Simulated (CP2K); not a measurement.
Set up this calculation in CP2K 2026.2, as the native input.

```
Task                                : single point
Functional                          : PBE
Potentials or basis                 : POTENTIAL_UZH Na GTH-PBE-q9, F GTH-PBE-q7, H GTH-PBE-q1; TZVP-MOLOPT-PBE-GTH basis
Density cutoff                      : 18368 eV
k mesh                              : 9 × 9 × 9
Occupations                         : gaussian, width 0.02 eV
Spin                                : no spin polarisation
SCF solver                          : diagonalisation with k points
Quickstep method                    : GPW
EPS_DEFAULT                         : 1.0E-10
EPS_SCF                             : 1.0E-6
MAX_SCF                             : 100
SCF_GUESS                           : ATOMIC
k points reduced by the point group : yes
Mesh centred on Gamma               : yes
CHOLESKY                            : OFF
EPS_EIGVAL                          : 1.0E-7
MIXING METHOD                       : BROYDEN_MIXING
MIXING ALPHA                        : 0.4
NBUFFER                             : 8
NGRIDS                              : 4
Basis sets                          : Na TZVP-MOLOPT-PBE-GTH-q9, F TZVP-MOLOPT-PBE-GTH-q7, H TZVP-MOLOPT-PBE-GTH-q1
Potentials                          : Na GTH-PBE-q9 of POTENTIAL_UZH, F GTH-PBE-q7 of POTENTIAL_UZH, H GTH-PBE-q1 of POTENTIAL_UZH
ADDED_MOS                           : [14]
REL_CUTOFF (Ry)                     : 60 Ry
MIXING BETA (1/bohr)                : 1.5 1/bohr
CUTOFF of the grids                 : 1350 Ry
```

NaHF2:

```xyz
4
Lattice="5.0030 0.0000 0.0000 3.7968 3.2579 0.0000 3.7968 1.4057 2.9390" Properties=species:S:1:pos:R:3 pbc="T T T"
Na    0.0000    0.0000    0.0000
F     7.3363    2.7161    1.7117
F     5.2604    1.9475    1.2273
H     6.2983    2.3318    1.4695
```

One way to write it, as run:

nahf2_scf.inp

```
&GLOBAL
  PROJECT nahf2_scf
  RUN_TYPE ENERGY_FORCE
  PRINT_LEVEL LOW
&END GLOBAL
&FORCE_EVAL
  METHOD QS
  STRESS_TENSOR ANALYTICAL
  &DFT
    BASIS_SET_FILE_NAME BASIS_MOLOPT_UZH
    POTENTIAL_FILE_NAME POTENTIAL_UZH
    &MGRID
      CUTOFF 1350
      REL_CUTOFF 60
      NGRIDS 4
    &END MGRID
    &QS
      METHOD GPW
      EPS_DEFAULT 1.0E-10
    &END QS
    &KPOINTS
      SCHEME MONKHORST-PACK 9 9 9
      GAMMA_CENTERED T
      SYMMETRY T
      SYMMETRY_BACKEND SPGLIB
    &END KPOINTS
    &SCF
      SCF_GUESS ATOMIC
      EPS_SCF 1.0E-6
      MAX_SCF 100
      ADDED_MOS 14
      CHOLESKY OFF
      EPS_EIGVAL 1.0E-7
      &DIAGONALIZATION ON
        ALGORITHM STANDARD
      &END DIAGONALIZATION
      &MIXING ON
        METHOD BROYDEN_MIXING
        ALPHA 0.4
        BETA 1.5
        NBUFFER 8
      &END MIXING
      &SMEAR ON
        METHOD GAUSSIAN
        SIGMA [eV] 0.02
      &END SMEAR
    &END SCF
    &XC
      &XC_FUNCTIONAL PBE
      &END XC_FUNCTIONAL
    &END XC
    &PRINT
      &KPOINTS ON
      &END KPOINTS
      &MULLIKEN ON
      &END MULLIKEN
      &MO ON
        ENERGIES T
        OCCUPATION_NUMBERS T
        &EACH
          QS_SCF 0
        &END EACH
        ADD_LAST NUMERIC
      &END MO
    &END PRINT
  &END DFT
  &SUBSYS
    &CELL
      A 5.0029827547 0.0000000000 0.0000000000
      B 3.7968346835 3.2578954603 0.0000000000
      C 3.7968346835 1.4056758070 2.9390403802
      PERIODIC XYZ
    &END CELL
    &COORD
      Na  0.0000000000 0.0000000000 0.0000000000
      F   7.3362901957 2.7160639061 1.7116971174
      F   5.2603619260 1.9475073612 1.2273432628
      H   6.2983260609 2.3317856337 1.4695201901
    &END COORD
    &KIND Na
      BASIS_SET TZVP-MOLOPT-PBE-GTH-q9
      POTENTIAL GTH-PBE-q9
    &END KIND
    &KIND F
      BASIS_SET TZVP-MOLOPT-PBE-GTH-q7
      POTENTIAL GTH-PBE-q7
    &END KIND
    &KIND H
      BASIS_SET TZVP-MOLOPT-PBE-GTH-q1
      POTENTIAL GTH-PBE-q1
    &END KIND
    &PRINT
      &ATOMIC_COORDINATES ON
      &END ATOMIC_COORDINATES
      &CELL ON
      &END CELL
    &END PRINT
  &END SUBSYS
  &PRINT
    &FORCES ON
    &END FORCES
    &STRESS_TENSOR ON
    &END STRESS_TENSOR
  &END PRINT
&END FORCE_EVAL
```

Potentials or basis: POTENTIAL_UZH Na GTH-PBE-q9, F GTH-PBE-q7, H GTH-PBE-q1; TZVP-MOLOPT-PBE-GTH basis.

Run with:

```sh
$ OMP_NUM_THREADS=1 cp2k.psmp -i nahf2_scf.inp -o nahf2_scf.out
```

It gave:

```yaml
Pressure: 2.9 GPa
Largest_force: 0.434 eV/Å
Band_gap_on_the_k_mesh: 6.95 eV, indirect (least direct gap 7.12 eV)
Mulliken_charges: Na +0.90; F -0.70; H +0.49 e
```

Caveat: Mulliken charges move with the basis; an odd mesh through Γ misses points on the zone boundary, where band edges often lie; the basis of atomic orbitals isn't converged, which shifts pressures, moduli and gaps.

Run time: 97 s on 1 thread of Arm Neoverse V2, on a shared host, peak memory 1.3 GiB.
